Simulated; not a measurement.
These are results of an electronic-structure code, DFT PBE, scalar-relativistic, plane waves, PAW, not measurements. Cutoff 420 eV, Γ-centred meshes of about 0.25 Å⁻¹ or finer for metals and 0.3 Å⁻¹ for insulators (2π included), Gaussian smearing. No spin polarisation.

Relaxed structures of SiMo3, with energies over the first row. Coordination counts Mo atoms around Si (those within 1.25 times the shortest such distance or 1.15 times the sum of covalent radii).

```tsv
#	form	sites	V (Å³/atom)	coordination	ΔE (meV/atom)
1	A15 type, Pm-3n	Si 2a; Mo 6c	14.8	Si 12	0
2	P4/mmm	Si 1a; Mo 2h, 1b	15.0	Si 10	254
```

A further structure, relaxed alike:

```xyz
8
Lattice="5.4216 0.0000 0.0000 -2.7108 4.6952 0.0000 0.0000 0.0000 4.7067" Properties=species:S:1:pos:R:3 pbc="T T T"
Si    0.0000    3.1301    1.1767
Si    2.7108    1.5651    3.5300
Mo    1.3515    3.9104    3.5300
Mo    0.0000    1.5696    3.5300
Mo   -1.3515    3.9104    3.5300
Mo    2.7108    3.1257    1.1767
Mo    1.3593    0.7848    1.1767
Mo    4.0623    0.7848    1.1767
```

Question: Place it among the others.

Answer: It falls between rows 1 and 2, 231 meV/atom above row 1, with space group P6_3/mmc (No. 194) and 15.0 Å³/atom; it is of the Ni3Sn (D0_19) type. Counting Mo atoms around Si, this cell and row 1 both have Si 12. Si has 12 Mo at 2.71–2.82 Å; Mo has 8 Mo at 2.70–2.83 Å and 4 Si at 2.71–2.82 Å.

The k mesh leaves some 4 meV/atom of noise in the energy of each metallic cell. Trial moments fell under 0.15 μB along the way in Pm-3n, P6_3/mmc and P4/mmm; another start might hold them. With atoms moved at random, row 1 came back. Row 2 and the further cell had no clear such test and can be saddle points. Row 1 has the structure into which a cell as deposited in COD relaxes.

Wall time of the runs, where recorded: PBE single point (3 runs, 4 to 8 atoms), 14 to 46 s each on one thread; PBE cell relaxation (4 runs, 4 to 8 atoms), 53 to 86 s each on one thread; PBE phonon run, 6.5 min on 3 threads. They ran on Intel Xeon at 2.7 GHz. Launch command of the longest: `dft run input.yaml --threads 3 --pin off --max-ram 7680MiB --backend cpu --events-out ev --progress --plain --runs-dir out`. The times give a sense of scale, and aren't a controlled comparison. The hosts were shared, and the program was a development build.
